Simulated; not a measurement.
# PIr2: under pressure

The task here is to estimate one member of a computed series from the others.

Computed with an electronic-structure code (DFT PBE, scalar-relativistic, plane waves, PAW, unless a step's input says otherwise).

2 further runs of the same task are left out: 2 set aside as unsound or not needed.

### The starting structure

Symmetry: Fm-3m, No. 225, cubic system. The conventional cell has a = 5.586 Å, b = 5.586 Å, c = 5.586 Å, α = 90.00°, β = 90.00°, γ = 90.00°. Around P (site symmetry m-3m) lie 8 Ir at 2.42 Å. Around Ir (site symmetry -43m) lie 4 P at 2.42 Å.

As a file:

```
CELL_PARAMETERS angstrom
0.00000 2.79296 2.79296
2.79296 0.00000 2.79296
2.79296 2.79296 0.00000
ATOMIC_POSITIONS crystal
P 0.00000 0.00000 0.00000
Ir 0.25000 0.25000 0.25000
Ir 0.75000 0.75000 0.75000
```

It is the result of an earlier relaxation at this level (volume 14.52 Å³/atom; gap on the mesh: none (metal)).

Set-up of the first run:

input.yaml

```yaml
crystal:
  lattice:
    - [0.0, 2.8020990301, 2.8020990301]
    - [2.8020990301, 0.0, 2.8020990301]
    - [2.8020990301, 2.8020990301, 0.0]
  atoms:
    - { symbol: P, position: [0.0, 0.0, 0.0] }
    - { symbol: Ir, position: [0.25, 0.25, 0.25] }
    - { symbol: Ir, position: [0.75, 0.75, 0.75] }
basis:
  ecutwfc: 420
kpoints:
  mp_grid: { grid: [14, 14, 14] }
hamiltonian:
  xc: pbe
scf:
  occupations: { method: gaussian, width: 0.1 }
output:
  forces: true
  stress: true
  eigenvalues: true
relax:
  adjacent_minimum: "off"
  f_tol: 0.008
  max_steps: 50
  cell: { stress_tol: 0.08, p_target: -1.0 }
```

The run is started by

```sh
$ dft run input.yaml --threads 1 --pin off --max-ram 1331MiB --backend cpu --events-out ev --progress --plain --runs-dir out
```

Steps of the session up to this table: Relaxing at -1 GPa; Target pressure 1 GPa; Target pressure 4 GPa; Relaxing at 12 GPa; Relaxing at 25 GPa; Relaxing at 50 GPa; 90 GPa.

One table of the session follows, with a row left open; its other results are not shown here.

Lengths are those of the vectors of the cell that was run:

```
P (GPa)  V (Å³/atom)  a (Å)  b (Å)  c (Å)  ΔH (eV/atom)
     -1        14.58  3.955  3.955  3.955        -0.091
      0        14.52  3.950  3.950  3.950         0.000
      1        14.47  3.945  3.945  3.945         0.090
      4        14.32  3.931  3.931  3.931         0.360
     12            ?      ?      ?      ?             ?
     25        13.48  3.852  3.852  3.852         2.179
     50        12.74  3.781  3.781  3.781         4.221
     90        11.90  3.696  3.696  3.696         7.291
```

**Question.** Estimate the row for P (GPa) = 12.

Worked estimate for «V (Å³/atom)». A straight line through the neighbours (4, 14.32) and (25, 13.48) gives 14.32 + (13.48 − 14.32) × (12 − 4) / (25 − 4) = 14.00; a parabola fitted to 4 rows on both sides gives 13.98.

The run gave: V (Å³/atom): 13.96; a (Å): 3.898; b (Å): 3.898; c (Å): 3.898; ΔH (eV/atom): 1.066. In «V (Å³/atom)» the line misses by +0.04 and the parabola by +0.02.

ΔH is E + PV over the energy at zero pressure; a, b and c are the vectors of the computed cell. 

Cost: 7 of the runs behind this (inputs of 3 atoms) took 16 to 27 s of wall time each (median 25 s), on one thread (processor not recorded). The program was a development build.
